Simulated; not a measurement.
# ThNF (R-3m): exact exchange against the cheap answer

One table from this session's results is given with a row withheld; the runs are named, their logs left out.

Computed with an electronic-structure code (DFT at several levels, plane waves, PAW, unless a step's input says otherwise).

7 further runs of the same task are left out: 7 set aside as unsound or not needed.

## The starting structure

It takes space group R-3m (No. 166, trigonal). Conventional cell: a = 4.015 Å, b = 4.015 Å, c = 20.500 Å, α = 90.00°, β = 90.00°, γ = 120.00°. Around F (site symmetry 3m) lie 4 Th at 2.62 to 2.68 Å. N (site symmetry 3m) is surrounded by 4 Th at 2.36 to 2.39 Å. Th (site symmetry 3m) is surrounded by 4 N at 2.36 to 2.39 Å and 4 F at 2.62 to 2.68 Å.

As a file:

```xyz
6
Lattice="2.0073 1.1589 6.8335 -2.0073 1.1589 6.8335 0.0000 -2.3179 6.8335" Properties=species:S:1:pos:R:3 pbc="T T T"
F     0.0000    0.0000    2.6875
F     0.0000    0.0000   17.8129
N     0.0000    0.0000   12.7714
N     0.0000    0.0000    7.7290
Th    0.0000    0.0000   15.1297
Th    0.0000    0.0000    5.3707
```

An earlier run at PBE left this cell at 15.897 Å³/atom and -0.01 GPa (6×6×6 mesh), gap on the mesh 2.27 eV.

The cell stays fixed from here on.

Levels to run, all on a 4×4×4 mesh: PBE; PBE0 form (fraction 1/ε∞); LC-ωPBE; Hartree–Fock. Hardware: 8 threads of Arm Neoverse V1, shared host.

Set-up of the first run:

input.yaml

```yaml
crystal:
  lattice:
    - [2.0073478777, 1.1589428376, 6.8334633391]
    - [-2.0073478777, 1.1589428376, 6.8334633391]
    - [0.0, -2.3178856751, 6.8334633391]
  atoms:
    - { symbol: F, position: [0.1310966904, 0.1310966904, 0.1310966904] }
    - { symbol: F, position: [0.8689033096, 0.8689033096, 0.8689033096] }
    - { symbol: "N", position: [0.622982853, 0.622982853, 0.622982853] }
    - { symbol: "N", position: [0.377017147, 0.377017147, 0.377017147] }
    - { symbol: Th, position: [0.7380219455, 0.7380219455, 0.7380219455] }
    - { symbol: Th, position: [0.2619780545, 0.2619780545, 0.2619780545] }
basis:
  ecutwfc: 420
  ecutrho_ratio: 4
kpoints:
  mp_grid: { grid: [4, 4, 4] }
hamiltonian:
  xc: pbe
scf:
  occupations: { method: gaussian, width: 0.05 }
output:
  forces: true
  stress: true
  eigenvalues: true
  populations: true
  hubbard: { sites: [{ species: Th, l: f }] }
  write_density: true
  write_potential: true
  elf: true
  volumetric_format: npy
```

Launch:

```
dft run input.yaml --threads 8 --pin off --max-ram 12288MiB --backend cpu --events-out ev --progress --plain --runs-dir out
```

Among the steps run: PBE; PBE0 form (fraction 1/ε∞); LC-ωPBE; Hartree–Fock.

One table of the session follows, with a row left open; its other results are not shown here.

```
                    level  gap on the mesh (eV)
                      PBE                  2.66
PBE0 form (fraction 1/ε∞)                  4.17
                  LC-ωPBE                     ?
             Hartree–Fock                 10.89
```

Q: Estimate the row for LC-ωPBE from the others.

**Answer.** gap on the mesh (eV): 8.98. In the column «gap on the mesh (eV)» it lies between PBE0 form (fraction 1/ε∞) (4.17) and Hartree–Fock (10.89).

Against 2.66 eV at PBE, the runs with exact exchange give 4.17 (PBE0 form (fraction 1/ε∞)) to 10.89 eV (Hartree–Fock). Gaps are over this coarse mesh alone, and total energies of different levels can't be compared. The program warned that the SCF threshold is loose for the stress of this hybrid run.

Caveats from the session: Warnings in the runs' records: stress exchange threshold loose, stress scf threshold loose.

Time and hardware: 5 timed runs behind this (inputs of 6 atoms) took 0.84 to 33 s of wall time each (median 22 s), on 8 threads of Arm Neoverse V1. Among them: PBE single point, 0.84 s; PBE fixed-volume relaxation, 4.2 s; Hartree-Fock single point, 22 s; LC-wPBE single point, 23 s. The times give a sense of scale, and aren't a controlled comparison. The machines were shared, so the times are rough. The program was a development build.
